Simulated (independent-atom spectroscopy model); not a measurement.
**GaCl3: spectra and optical constants from atomic data**

What would one expect for GaCl3? Wanted: its thin-foil X-ray spectrum, its X-ray refractive index, its electron mean free paths and its photoelectron survey.

The numbers are computed with independent-atom spectroscopy model (version 2): independent atoms, textbook formulas over atomic cross sections; no chemical shifts or fine structure; level and line energies, yields and scattering factors come from tables.

**1. What is given**

- formula: GaCl3
- density: 2.494 g/cm³ (from a deposited cell)
- molar mass: 176.07 g/mol
- atoms per volume: 34.1 per nm³

| element | atoms (%) | mass (%) |
| --- | --- | --- |
| Ga | 25.0 | 39.6 |
| Cl | 75.0 | 60.4 |

**2. X-ray lines from a thin foil**

Model: thin-foil X-ray emission: photons = atoms x relativistic binary-encounter-Bethe cross section (averaged denominator) with Coster-Kronig feeding x tabulated yield and branching; no absorption or detector response; main K, L (from Ca) and M (from Gd) lines over 0.5 percent, close pairs merged.

Given to the script:

```json
{
  "elements": ["Ga", "Cl"],
  "counts": [1, 3],
  "density": 2.494,
  "beam_energy": 100.0,
  "range_end": 40
}
```

Units: density in g/cm³, beam_energy in keV, range_end in keV.

Values from the result record (blanks as "-"):

```text
{
  "status": "converged",
  "line_element": ["Ga", "Ga", "Ga", "Ga", "Ga", "Cl", "Cl", "Ga", "Ga"],
  "line_name": ["Ll", "Ln", "La1+2", "Lb1", "Lb3+4", "Ka1+2", "Kb1+3", "Ka1+2", "Kb1+3"],
  "line_energy [keV]": [0.9573, 0.9842, 1.098, 1.1249, 1.1934, 2.6219, 2.8156, 9.2426, 10.263],
  "line_intensity [% of strongest]": [1.8028, 0.74314, 34.568, 15.733, 1.9381, 100.0, 8.0719, 27.248, 3.8286]
}
```

Spectrum (EDX), without widths or background.

```
  Ga Lℓ 0.9573      1.80 #
  Ga Lη 0.9842     0.743 
Ga Lα1+2 1.098      34.6 ###########
  Ga Lβ1 1.125      15.7 #####
Ga Lβ3+4 1.193      1.94 #
Cl Kα1+2 2.622       100 ################################
Cl Kβ1+3 2.816      8.07 ###
Ga Kα1+2 9.243      27.2 #########
Ga Kβ1+3 10.26      3.83 #
```
(% of the strongest)

**3. Optical constants in the X-ray range**

Model: refractive index n = 1 - delta + i beta from Henke atomic scattering factors, independent atoms (rough under about 100 eV); 1/e length of the intensity, critical angle sqrt(2 delta) where beta is under 0.3 delta.

Given to the script:

```json
{
  "elements": ["Ga", "Cl"],
  "counts": [1, 3],
  "density": 2.494,
  "photon_energy": [57.5, 91.84, 277.0, 331.0, 392.4, 929.7, 6930.3, 17479.3, 18600.0, 22400.0]
}
```

Units: density in g/cm³, photon_energy in eV.

Values from the result record (blanks as "-"):

```text
{
  "status": "converged",
  "delta": [0.033639, 0.014266, 0.0033443, 0.0029776, 0.0024192, 0.00047308, 1.0072e-05, 1.5916e-06, 1.4056e-06, 9.6839e-07],
  "beta": [0.014737, 0.009458, 0.0036671, 0.0022797, 0.0014151, 7.5232e-05, 4.654e-07, 4.0894e-08, 3.2283e-08, 1.5819e-08],
  "attenuation_length [um]": [0.11644, 0.11359, 0.09713, 0.13075, 0.17768, 1.4106, 30.59, 138.03, 164.31, 278.44],
  "critical_angle [deg]": ["-", "-", "-", "-", "-", 1.7624, 0.25716, 0.10222, 0.096066, 0.079738],
  "electron_density [1/A^3]": 0.69936
}
```

The same by photon energy:

| energy (eV) | λ (nm) | δ | β | β/δ | 1/e length (μm) |
| --- | --- | --- | --- | --- | --- |
| 57.500 | 21.56 | 0.0336 | 0.0147 | 0.44 | 0.116 |
| 91.840 | 13.50 | 0.0143 | 0.00946 | 0.66 | 0.114 |
| 277.00 | 4.476 | 0.00334 | 0.00367 | 1.1 | 0.0971 |
| 331.00 | 3.746 | 0.00298 | 0.00228 | 0.77 | 0.131 |
| 392.40 | 3.160 | 0.00242 | 0.00142 | 0.58 | 0.178 |
| 929.70 | 1.334 | 4.73e-04 | 7.52e-05 | 0.16 | 1.41 |
| 6930.3 | 0.1789 | 1.01e-05 | 4.65e-07 | 0.046 | 30.6 |
| 17479 | 0.07093 | 1.59e-06 | 4.09e-08 | 0.026 | 138 |
| 18600 | 0.06666 | 1.41e-06 | 3.23e-08 | 0.023 | 164 |
| 22400 | 0.05535 | 9.68e-07 | 1.58e-08 | 0.016 | 278 |

**4. How far electrons travel**

Model: electron mean free paths: inelastic by TPP-2M with the stated gap parameter, elastic and transport from Dirac partial-wave cross sections of free atoms, attenuation length as the inelastic path times 1 - 0.738 albedo.

Given to the script:

```json
{
  "elements": ["Ga", "Cl"],
  "counts": [1, 3],
  "density": 2.494,
  "electron_energy": [130.0, 200.0, 500.0, 700.0, 1200.0, 1270.0, 1400.0, 3000.0],
  "valence_electrons": 24,
  "tpp_gap_parameter": 0.0
}
```

Units: density in g/cm³, electron_energy in eV, tpp_gap_parameter in eV.

Values from the result record (blanks as "-"):

```text
{
  "status": "converged",
  "inelastic [nm]": [0.59386, 0.75273, 1.3919, 1.7865, 2.7101, 2.8343, 3.0624, 5.6897],
  "elastic [nm]": [0.68245, 0.83497, 1.3278, 1.6062, 2.2258, 2.3061, 2.4509, 4.072],
  "transport [nm]": [1.4982, 2.0596, 5.4603, 8.3435, 17.4, 18.849, 21.627, 67.291],
  "albedo": [0.28386, 0.26766, 0.20313, 0.17636, 0.13476, 0.13071, 0.12404, 0.077961],
  "attenuation_length [nm]": [0.46945, 0.60404, 1.1833, 1.554, 2.4405, 2.5609, 2.7821, 5.3623],
  "plasmon_energy [eV]": 16.791
}
```

| energy (eV) | inelastic (nm) | elastic (nm) | transport (nm) | 3 × attenuation length (nm) |
| --- | --- | --- | --- | --- |
| 130.0 | 0.594 | 0.682 | 1.50 | 1.41 |
| 200.0 | 0.753 | 0.835 | 2.06 | 1.81 |
| 500.0 | 1.39 | 1.33 | 5.46 | 3.55 |
| 700.0 | 1.79 | 1.61 | 8.34 | 4.66 |
| 1200 | 2.71 | 2.23 | 17.4 | 7.32 |
| 1270 | 2.83 | 2.31 | 18.8 | 7.68 |
| 1400 | 3.06 | 2.45 | 21.6 | 8.35 |
| 3000 | 5.69 | 4.07 | 67.3 | 16.1 |

**5. Core-level photoelectron peaks**

Model: photoelectron survey: area = atoms x Dirac-Hartree-Slater cross section x dipole angular factor (unpolarised) x TPP-2M path with the stated gap; tabulated elemental binding energies, no chemical shifts, flat transmission; full shells over 14 eV, above 150 eV kinetic energy and 1 percent.

Given to the script:

```json
{
  "elements": ["Ga", "Cl"],
  "counts": [1, 3],
  "density": 2.494,
  "photon_energy": 2984.3,
  "source_analyser_angle": 90,
  "valence_electrons": 24,
  "tpp_gap_parameter": 0.0
}
```

Units: density in g/cm³, photon_energy in eV, source_analyser_angle in degrees, tpp_gap_parameter in eV.

Values from the result record (blanks as "-"):

```text
{
  "status": "converged",
  "peak_element": ["Cl", "Ga", "Ga", "Ga", "Ga", "Cl", "Cl", "Cl", "Ga", "Ga", "Ga", "Cl"],
  "peak_orbital": ["3s", "3d", "3p3/2", "3p1/2", "3s", "2p3/2", "2p1/2", "2s", "2p3/2", "2p1/2", "2s", "1s"],
  "peak_binding [eV]": [18.0, 18.7, 100.0, 103.5, 159.51, 200.0, 202.0, 270.0, 1116.4, 1143.2, 1299.0, 2822.0],
  "peak_area [% of strongest]": [5.3095, 3.2151, 14.744, 7.8002, 13.338, 17.533, 9.0515, 46.839, 92.171, 48.039, 55.191, 100.0]
}
```

With kinetic energies (work function left out):

| peak | binding (eV) | kinetic (eV) | area (%) |
| --- | --- | --- | --- |
| Cl 3s | 18.0 | 2966.3 | 5.31 |
| Ga 3d | 18.7 | 2965.6 | 3.22 |
| Ga 3p3/2 | 100.0 | 2884.3 | 14.7 |
| Ga 3p1/2 | 103.5 | 2880.8 | 7.80 |
| Ga 3s | 159.5 | 2824.8 | 13.3 |
| Cl 2p3/2 | 200.0 | 2784.3 | 17.5 |
| Cl 2p1/2 | 202.0 | 2782.3 | 9.05 |
| Cl 2s | 270.0 | 2714.3 | 46.8 |
| Ga 2p3/2 | 1116.4 | 1867.9 | 92.2 |
| Ga 2p1/2 | 1143.2 | 1841.1 | 48.0 |
| Ga 2s | 1299.0 | 1685.3 | 55.2 |
| Cl 1s | 2822.0 | 162.3 | 100 |

Spectrum (XPS), without widths or background.

```
   Cl 3s 18.00      5.31 ##
   Ga 3d 18.70      3.22 #
Ga 3p3/2 100.0      14.7 #####
Ga 3p1/2 103.5      7.80 ##
   Ga 3s 159.5      13.3 ####
Cl 2p3/2 200.0      17.5 ######
Cl 2p1/2 202.0      9.05 ###
   Cl 2s 270.0      46.8 ###############
 Ga 2p3/2 1116      92.2 #############################
 Ga 2p1/2 1143      48.0 ###############
    Ga 2s 1299      55.2 ##################
    Cl 1s 2822       100 ################################
```
(% of the strongest)

**6. Results**

| quantity | value |
| --- | --- |
| strongest thin-foil line | Cl Kα1+2, 2.622 keV |
| δ, β at 22400 eV | 9.68e-07, 1.58e-08 |
| 1/e length at 22400 eV | 278 μm |
| critical angle there | 0.0797° |
| inelastic path at 1200 eV | 2.71 nm |
| attenuation length there | 2.44 nm |
| free-electron plasmon energy | 16.8 eV |
| strongest photoelectron peak | Cl 1s, 2822 eV |

The strongest feature of the thin-foil spectrum is Cl Kα1+2 at 2.622 keV. With 75 % of the atoms, Cl carries 56 % of the listed signal. From 57.50 to 22400 eV the 1/e length grows by a factor of 2400. At 1200 eV, 95 % of a signal at normal exit comes from the top 7.3 nm (three attenuation lengths). Above that the inelastic path grows about as energy to the power 0.81. With the gap parameter at zero the paths are too short if the compound is an insulator. The strongest feature of the survey is Cl 1s at 2822 eV. With 25 % of the atoms, Ga carries 57 % of the listed signal. Ga 2p3/2 follows closely at 92 %. Cl 3s and Ga 3d lie only 0.70 eV apart and may overlap. Bonding is absent from the model, so shifts and fine structure near edges are missing.
